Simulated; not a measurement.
WS2 with Zr replacing W: field gradients at two levels of theory

Cell: a supercell of WS2 (space group P6_3/mmc) built from an entry of the Crystallography Open Database (COD), with the ions relaxed around the defect (PBE).

Space group P-6m2 (No. 187); a = 9.5400, c = 12.5000 Å, γ = 120.00°.

```
site  Wyckoff  site symmetry       x       y       z
  Zr       1a           -6m2  0.0000  0.0000  0.0000
  W2       6l            m..  0.0020  0.3371  0.0000
  W6       1c           -6m2  0.3333  0.6667  0.0000
  W8       1e           -6m2  0.6667  0.3333  0.0000
 W10       3k            mm2  0.1111  0.8889  0.5000
 W12       3k            mm2  0.1111  0.5555  0.5000
 W14       3k            mm2  0.4444  0.2222  0.5000
 S19       2g            3m.  0.0000  0.0000  0.3745
 S20      12o              1  0.0000  0.3333  0.3745
 S24       2h            3m.  0.3333  0.6667  0.3745
 S26       2i            3m.  0.6667  0.3333  0.3745
 S28       6n            .m.  0.1170  0.8830  0.8723
 S30       6n            .m.  0.1121  0.5560  0.8743
 S32       6n            .m.  0.4439  0.2219  0.8754
```

One atom of each set is listed.

First run. The numbers come from a DFT calculation (PBE, plane waves and PAW, scalar-relativistic, 420 eV cutoff, Γ-centred 3×3×2 k-points, Fermi–Dirac smearing 0.01 eV).

```tsv
site	V_zz (10²¹ V/m²)	η
Zr	-4.15	0.00
W2	-16.06	0.55
W6	-14.71	0.00
W8	-16.77	0.00
W10	-17.43	0.01
W12	-17.16	0.01
W14	-17.07	0.00
S19	-4.67	0.00
S20	-4.40	0.01
S24	-4.33	0.00
S26	-4.45	0.00
S28	-6.31	0.59
S30	-4.00	0.08
S32	-4.51	0.03
```

Second run. The same atoms and settings, except that the functional is r2SCAN and the cutoff is 500 eV.

(1) Given the first result, estimate the second.

Answers

(1) 

| site | V_zz | η | change of V_zz |
| --- | --- | --- | --- |
| Zr | -4.02 | 0.00 | +0.13 |
| W2 | -15.90 | 0.53 | +0.16 |
| W6 | -14.33 | 0.00 | +0.38 |
| W8 | -16.52 | 0.00 | +0.25 |
| W10 | -17.30 | 0.01 | +0.13 |
| W12 | -17.05 | 0.01 | +0.11 |
| W14 | -16.96 | 0.00 | +0.11 |
| S19 | -4.72 | 0.00 | -0.05 |
| S20 | -4.45 | 0.01 | -0.05 |
| S24 | -4.39 | 0.00 | -0.06 |
| S26 | -4.50 | 0.00 | -0.05 |
| S28 | -6.23 | 0.62 | +0.08 |
| S30 | -4.01 | 0.07 | -0.01 |
| S32 | -4.54 | 0.04 | -0.03 |

The largest change of V_zz is on W6, from -14.71 to -14.33. In per cent, |V_zz| changes by -3 on Zr, -3 to -1 on W, -1 to +1 on S (all sites that start above 2).

The run isn't spin-polarised, and a state with spin may lie lower. The defect repeats with the cell of 54 atoms, so it feels its images: sites between two images don't show the values beside a lone defect, and zeros or small values of η there can come from the images' arrangement. S and W carry a gradient in the pure host already, so the values there aren't the defect's effect alone. The relaxation keeps the site symmetry -6m2 of the start, so the impurity can't leave its site; a distortion that would localise the partly filled state isn't explored. The defect cell has no gap above 0.1 eV on its mesh, so the values can hang on the smearing and the k-mesh. Without spin–orbit coupling the gradients at and beside W can be off by some per cent, at some sites by far more.

Time and hardware: of two timed runs behind this (inputs of 54 atoms), the shorter needed 4.5 min of wall time and the longer 4.9 min, on 4 threads of Arm Neoverse V1. Launch command: `dft run input.yaml --threads 4 --pin off --max-ram 8192MiB --backend cpu --events-out ev --progress --plain --runs-dir out`. The machines were shared, and the program was a development build.
